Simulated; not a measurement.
**Pb: one input, then a changed one**

The cell is the one relaxed in the Materials Project (mp-20483), not relaxed further here; entries there can be hypothetical. The listed cell was then made from it by scaling, straining or moving an atom.

First run: DFT, r2SCAN, all-electron LAPW, scalar-relativistic.

Command: `dft run input.yaml --threads 1 --pin off --max-ram 2048MiB --backend cpu --events-out ev --progress --plain --runs-dir out` The run took 11 s on 1 thread of Arm Neoverse V1, on a shared host, peak memory 0.32 GiB.

```yaml
crystal:
  lattice:
    - [0.0, 2.5275842286, 2.5275842286]
    - [2.5275842286, 0.0, 2.5275842286]
    - [2.5275842286, 2.5275842286, 0.0]
  atoms:
    - { symbol: Pb, position: [0.0, 0.0, 0.0] }
kpoints:
  mp_grid: { grid: [13, 13, 13] }
scf:
  occupations: { method: fermi_dirac, width: 0.05 }
hamiltonian:
  xc: r2scan
  pseudopotentials: { kind: all_electron, lapw: { basis_error: 0.001 } }
output:
  forces: true
  stress: true
  eigenvalues: true
```

Result: converged; pressure -1.45 GPa; no gap on the k mesh; 9 SCF iterations.

Spin–orbit coupling is left out, though it moves levels of the heavy atoms by tenths of an eV or more.

A second input differs as follows:

```diff
@@ -10,4 +10,5 @@
 scf:
   occupations: { method: fermi_dirac, width: 0.05 }
+  max_iter: 75
 hamiltonian:
   xc: r2scan
@@ -17,3 +18,6 @@
   stress: true
   eigenvalues: true
+magnetization:
+  spin_polarized: true
+  initial_magnetization: 15
```

**Question.** Does the change harm the result?

**Answer.** Not here: the run converged; energy at zero smearing 0.0 meV/atom from the first run; pressure -1.45 GPa; moment 0.00 μB; 22 SCF iterations, so the odd setting did no harm in this case.
